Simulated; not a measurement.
Property card for Co2C

Computed with DFT PBE, scalar-relativistic, plane waves, PAW.

Plane waves to 420 eV, a k mesh through Γ of 8×8×12 on the computed 6-atom cell and Gaussian smearing (0.10 eV); no spin polarisation.

The structure is relaxed at this level of theory with its symmetry kept. Whether it is the stable form of this composition wasn't checked.

```cif
data_structure
_symmetry_space_group_name_H-M 'Pnnm'
_symmetry_Int_Tables_number 58
_cell_length_a 4.3586
_cell_length_b 4.3635
_cell_length_c 2.8714
_cell_angle_alpha 90.000
_cell_angle_beta 90.000
_cell_angle_gamma 90.000
_cell_volume 54.61
loop_
_atom_site_label
_atom_site_type_symbol
_atom_site_symmetry_multiplicity
_atom_site_Wyckoff_symbol
_atom_site_fract_x
_atom_site_fract_y
_atom_site_fract_z
_atom_site_occupancy
Co1 Co 4 g 0.74164 0.64983 0.00000 1
C1 C 2 a 0.00000 0.00000 0.00000 1
```

```json
{
  "Space group": "Pnnm (No. 58)",
  "Volume per atom": "9.10 Å³",
  "Formation energy from the elements' standard states (uncorrected)": "+0.104 eV/atom",
  "Kohn–Sham band gap": "none (metal)",
  "Density of states at the Fermi level": "4.66 states/eV per cell",
  "Löwdin character within 0.5 eV of the Fermi level": "Co 3d 94 %"
}
```

A ferromagnetic start lost its moments in a first run, so spin was left out; other magnetic orders weren't tried.

Cost: 3 timed runs behind this (inputs of 2 to 6 atoms) needed 2.5 to 93 s of wall time each, on one thread (processor not recorded). Of these: PBE single point, 93 s. Launch command of the longest: `dft run input.yaml --threads 1 --pin off --max-ram 2560MiB --backend cpu --events-out ev --progress --plain --runs-dir out`. The program was a development build.
